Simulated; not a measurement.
Runs of the program on MnNi3. The structure is cubic, space group Pm-3m (No. 221). Conventional cell: a = 3.593 Å, b = 3.593 Å, c = 3.593 Å, α = 90.00°, β = 90.00°, γ = 90.00°. Ni (site symmetry 4/mmm) is surrounded by 8 Ni at 2.54 Å and 4 Mn at 2.54 Å. Around Mn (site symmetry m-3m) lie 12 Ni at 2.54 Å.

```csv
level,cutoff (eV),gap on the mesh (eV),pressure (GPa),moment (μB)
B3LYP,420,none,3.9,5.53
r2SCAN50,500,none,3.9,5.53
r2SCAN0,500,none,-4.3,(a)
HF,420,none,46.2,5.56
r2SCANh,500,none,-5.6,(b)
```

Alike in all rows: task single point; potentials or basis built-in PAW; spin collinear, ferromagnetic start; cell as given; k mesh 4 × 4 × 4; smearing fermi-dirac 0.05 eV; the mesh is coarse, so values aren't converged.

Estimate the missing entries.

(a) 5.71; (b) 5.72.

Caveats: all runs use coarse meshes; the magnetic or orbital state may not be the lowest; the PAW data sets come from PBE, with cores solved anew for the run's functional, which leaves a small shift of forces and pressure; the thresholds are loose for stress; so large a pressure means that the cell lies far from this level's equilibrium, or that cutoff or potentials fall short (some runs); the pressure holds a Pulay correction of +3.0 GPa for the finite cutoff (some runs).

A gap of «none» marks a metal or a gap under the smearing width.

Time and hardware: 5 timed runs behind this (inputs of 4 atoms) took 36 s to 2.6 min of wall time each (median 59 s), on 2 threads of AMD EPYC 7R13 (Zen 3) or Arm Neoverse V1, plus one NVIDIA H100 GPU for 3 of the runs. The hosts were shared with other jobs. The program was a development build.
